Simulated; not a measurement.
Input and command of a calculation (plane waves; scalar-relativistic PAW potentials unless the input names others):

```yaml
crystal:
  lattice:
    - [3.8258851498, 0.0, 0.0]
    - [0.0, 3.8258851498, 0.0]
    - [0.0, 0.0, 3.8258851498]
  atoms:
    - { symbol: Sn, position: [-0.056589872, -0.056589872, -0.056589872] }
    - { symbol: Te, position: [0.5, 0.5, 0.5] }
basis:
  ecutwfc: 420
kpoints:
  mp_grid: { grid: [16, 16, 16] }
hamiltonian:
  xc: pbe
  dispersion: d3bj
scf:
  occupations: { method: gaussian, width: 0.15 }
  max_iter: 3
output:
  forces: true
  eigenvalues: true
  stress: true
```

```bash
dft run input.yaml --threads 1 --pin off --max-ram 2560MiB --backend cpu --events-out ev --progress --plain --runs-dir out
```

Abridged log:
```
Basis set: ecut = 420 eV, 1045 PW (Γ), exchange–correlation on 54×54×54 points (8 copies of the dense FFT grid, shifted against one another)
Bands: 19, of which v1, the nominal top of the filled ones, is band 15 counted from 1 (14 counted from 0)
Symmetry: 6 space group operations
k-points: 417 of 4096 (time reversal used)
SCF iter   1: F=—  HF=-13005.112917 eV  |F-HF|=—  |Δ(HF+E_count)|=         —  Δρ=1.29e-3  dr2=5.11e-4  ethr=1.77e-3  ⟨swp⟩=4.8  Hψ=90135  notcnv=0
SCF iter   2: F=—  HF=-13005.113204 eV  |F-HF|=—  |Δ(HF+E_count)|=   2.87e-4  Δρ=7.96e-4  dr2=1.96e-4  ethr=1.70e-6  ⟨swp⟩=3.0  Hψ=34097  notcnv=0
SCF iter   3: F=—  HF=-13005.113427 eV  |F-HF|=—  |Δ(HF+E_count)|=   2.23e-4  Δρ=1.65e-4  dr2=1.32e-5  ethr=6.55e-7  ⟨swp⟩=3.0  Hψ=40025  notcnv=0
```

Problem. What should be changed?

Solution. The fault is too few SCF iterations (scf.max_iter: not typed → 3, the first being the value of the sound run). Setting it back cures it. The log, from which this was withheld above, says: «Error: did not converge after 3 iterations: dr2 = 1.32e-5 (threshold 1.00e-7), under the density mixer `msr1`, which `scf.mixing.algorithm: auto` chose by the deck's other keys (type `scf.mixing.algorithm: msr1` to keep it); raise `scf.max_iter`, which need not help a stalled SCF, or adjust the mixing (`scf.mixing`) or, under a smearing, its width (`scf.occupations.width` …» The run stopped without converging. A reference run from the same start on usual settings converged with pressure 1.94 GPa, largest force 0.287 eV/Å, no gap on the mesh.

The run took 48 s on 1 thread of Arm Neoverse V1, with other jobs on the host, peak memory 0.65 GiB.